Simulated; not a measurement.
Below is the output of a Python script on the DFT code, driven from Python that makes a projected density of states of NiTeSe, space group P3m1. Write a script that gives it. Level of theory: PBEsol, PAW, the default cutoff (420 eV here), 9×9×6 k-points, Fermi-Dirac smearing of 0.1 eV, collinear spin.

```
CELL_PARAMETERS angstrom
3.71942 0.00000 0.00000
-1.85971 3.22111 0.00000
0.00000 0.00000 5.15677
ATOMIC_POSITIONS crystal
Ni 0.00000 0.00000 0.01287
Te 0.66667 0.33333 0.74931
Se 0.33333 0.66667 0.23782
```

```console
$ python pdos_nitese.py
DeckWarning: basis.ecutwfc = 420 eV, auto-derived from the records' recommended cutoffs: set by Ni (normal level)
plan: 37 bands, 62 k-points, plane waves [1194, 1241] grid [25, 25, 36]
RunWarning: the starting moments were not kept: the SCF closed with an absolute magnetisation of 2.8e-6 μB, where they sum to 1.5 μB in size (1 site). That is at most 0.1 of that sum. Measured as [...]
states by shell in windows of E - E_F (eV): [(-10, -5), (-5, 0), (0, 4)]
Ni 3S       0.002    0.001    0.000
Ni 4S       0.189    0.204    0.048
Ni 3P       0.002    0.010    0.001
Ni 3D       0.235    8.503    1.040
Te 5S       0.051    0.161    0.033
Te 5P       0.938    2.920    1.632
Te 4D       0.000    0.002    0.000
Se 4S       0.037    0.109    0.029
Se 4P       0.899    3.400    1.211
Se 3D       0.000    0.000    0.000
centre of Ni 3D: -2.42 eV
centre of Te 5P: -3.41 eV
centre of Se 4P: -3.35 eV
```
(Warnings from the package without file and line, shortened.)

One script that gives this output:

`pdos_nitese.py`
```python
import dft as az
import numpy as np


def main() -> None:
    lattice = az.Lattice.of(
        (3.719418, 0.0, 0.0),
        (-1.859709, 3.221111, 0.0),
        (0.0, 0.0, 5.156774),
    )
    sites = [
        ('Ni', (0.0, 0.0, 0.012868)),
        ('Te', (2 / 3, 1 / 3, 0.74931)),
        ('Se', (1 / 3, 2 / 3, 0.237823)),
    ]
    nitese = az.Crystal(lattice=lattice)
    for symbol, position in sites:
        nitese = nitese.atom(symbol, position)
    nitese = nitese.moments(Ni=1.5)

    calculation = (
        nitese.calculation()
        .functional(az.Functional.PBESOL)
        .spin('collinear')
        .occupations(az.OccupationsMethod.FERMI_DIRAC, width=0.1)
        .kpoints(9, 9, 6, center='gamma')
        .scf(extra_bands=12)
        .density_of_states(projected=True, energy_step=0.05)
    )
    planned = calculation.session().plan(threads=1)
    facts = planned.describe()
    print('plan:', facts['n_bands'], 'bands,', len(facts['kpoints_frac']), 'k-points, plane waves', facts['n_pw_range'], 'grid', facts['fft_dense'])
    result = planned.execute()
    rep = result.report

    dos = result.density_of_states()
    energy = np.asarray(dos.energies_ev) - dos.fermi_ev
    curves = {}
    for site in result.projected_density_of_states().sites:
        for shell in site.shells:
            weight = sum(np.sum(curve.g_bin_mean_per_ev, axis=0) for curve in shell.curves)
            name = f'{site.species} {shell.label}'
            curves[name] = curves.get(name, 0) + weight

    step = energy[1] - energy[0]
    windows = [(-10, -5), (-5, 0), (0, 4)]
    print('states by shell in windows of E - E_F (eV):', windows)
    for name, g in curves.items():
        print(f'{name:8s}', ' '.join(f'{step * g[(energy >= a) & (energy < b)].sum():8.3f}' for a, b in windows))
    filled = (energy < 0) & (energy > -10)
    for name, g in curves.items():
        if g[filled].sum() * step > 0.5:
            print(f'centre of {name}: {np.average(energy[filled], weights=g[filled]):.2f} eV')


if __name__ == '__main__':
    main()
```

Notes:
- The SCF didn't keep the moments it started from (some shrank, vanished or turned); what is printed is the state reached.
- For a metal this k-point mesh is coarse: on a finer one energies can move by several to tens of meV an atom and pressures by half a GPa or more, differences at one mesh by less.
- With one magnetic atom the cell can hold only ferromagnetic order.
- The structure comes from a database of computed cells and needn't be a stable or known phase.
- Curves are summed over the cell's atoms. Only shells that the potentials hold have channels, so projections don't add up to the total, least of all where a shell is missing (p of most metals); heights and places of peaks move with the mesh.
- The density of states is complete only as far up as bands were computed.
- A band centre counts only the states inside the window taken.
- The whole script took 50 s on 1 thread of Arm Neoverse V1 (shared host), peak memory 0.55 GiB.
